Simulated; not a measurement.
# ZrTiN2 under changes of volume

One of the cells (11.124 Å³/atom); the others are scaled copies at fixed shape and fractional positions:

```
Zr Ti N
1.0
     3.15874    0.00000    0.00000
     0.00000    3.15874    0.00000
     0.00000    0.00000    4.45966
Zr Ti N
1 1 2
Direct
  0.00000 0.00000 0.00000
  0.50000 0.50000 0.50000
  0.50000 0.50000 0.00000
  0.00000 0.00000 0.50000
```

The cell comes from a database or a generator and needn't be the stable form of this composition.

| Quantity | Value |
| --- | --- |
| Program | unnamed code |
| Functional | r2SCAN |
| Potentials or basis | built-in PAW |
| Cutoff | 500 eV (not typed: the program's choice for these potentials) |
| k mesh | 8 × 8 × 6 |
| Occupations | fermi-dirac, width 0.05 eV |
| Spin | no spin polarisation |

```tsv
volume (Å³/atom)	energy over the lowest point (meV/atom)	pressure (GPa)
10.457	18.29	13.0
10.679	?	?
10.902	0.00	0.6
11.124	2.91	-4.6
11.347	12.77	-9.4
11.569	28.89	-13.7
11.792	50.64	-17.5
```

Task: What does the run at 10.679 Å³/atom give?

Result: Energy over the lowest point 4.84 meV/atom; pressure 6.5 GPa.

Worked out: A Birch-Murnaghan fit of order 3 (a polynomial in V^(-2/3)) to the other rows has its minimum at 10.93 Å³/atom with B0 = V·E''(V) = 271 GPa and B' = 4.3 at fixed shape and positions, which overstates the stiffness. It gives 4.85 meV/atom at 10.679 Å³/atom, against the run's 4.84, and -dE/dV = 6.5 GPa, against 6.5.

Energies are extrapolated to zero smearing.

Caveats: the PAW data sets come from PBE, with cores solved anew for the run's functional, which leaves a small shift of forces and pressure.

Cost: 7 timed runs behind this (r2SCAN single point; inputs of 4 atoms) took 4.9 to 6.2 s of wall time each (median 5.1 s), on 2 threads of Arm Neoverse V1. Launch command: `dft run input.yaml --threads 2 --pin off --max-ram 5632MiB --backend cpu --events-out ev --progress --plain --runs-dir out`. The hosts were shared, so the times are rough. The program was a development build.
